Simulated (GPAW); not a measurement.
# MgTl in GPAW: convergence with bands over the usual count

Input of the first run (bands over the usual count 0.72); the others differ in this setting and in those tied to it:

The input run.py:

```python
from ase.dft.bandgap import bandgap
from ase.io import read, write
from ase.units import GPa
from gpaw import GPAW, PW

atoms = read('MgTl.xyz')

calc = GPAW(mode=PW(800),
            xc='RPBE',
            kpts={'size': (7, 7, 7), 'gamma': True},
            occupations={'name': 'fermi-dirac', 'width': 0.05},
            nbands=15,
            convergence={'density': 1e-05, 'energy': 1e-05},
            maxiter=100,
            txt='gpaw.txt')
atoms.calc = calc
energy = atoms.get_potential_energy()
forces = atoms.get_forces()
stress = atoms.get_stress()
calc.write('gs.gpw')
write('result.traj', atoms)
print(f'Energy: {energy:.6f} eV')
print('Forces (eV/A):')
print(forces.round(4))
print('Stress (GPa):', (stress / GPa).round(3))
print('Fermi level:', round(calc.get_fermi_level(), 4), 'eV')
print(f'Gap: {bandgap(calc)[0]:.4f} eV, direct: {bandgap(calc, direct=True)[0]:.4f} eV')
```

The input MgTl.xyz:

```xyz
2
Lattice="3.6280000000 0.0000000000 0.0000000000 0.0000000000 3.6280000000 0.0000000000 0.0000000000 0.0000000000 3.6280000000" Properties=species:S:1:pos:R:3 pbc="T T T"
Tl     1.8140000000      1.8140000000      1.8140000000
Mg     0.0000000000      0.0000000000      0.0000000000
```

Potentials or basis: the program's PAW data sets (release 1.2.1) made for this functional, pw.

The run is started by

```console
$ OMP_NUM_THREADS=1 python run.py
```

Hardware: 1 thread of Intel(R) Xeon(R) Platinum 8175M CPU @ 2.50GHz (Skylake/Cascade Lake), on a shared host.

```
bands over the usual count  energy less the tightest run, at zero smearing (meV/atom)  SCF cycles  CPU time (s)  peak memory (GiB)
                      0.72                                                       0.00           9            17               0.17
                       0.8                                                       0.00           9            17               0.17
                       0.9                                                       0.00           9            19               0.17
                         1                                                       0.00           9            19               0.17
                       1.3                                                       0.00           9            23               0.18
                       1.7                                                       0.00           9            33               0.18
                       2.5                                                       0.00           9            43                0.2
```

Against the tightest run, the energy stays within 1 meV/atom from 0.72 on. The tightest run that finished is the yardstick and may itself not be fully converged.

Spin-orbit coupling is left out, which matters for the levels of Tl.
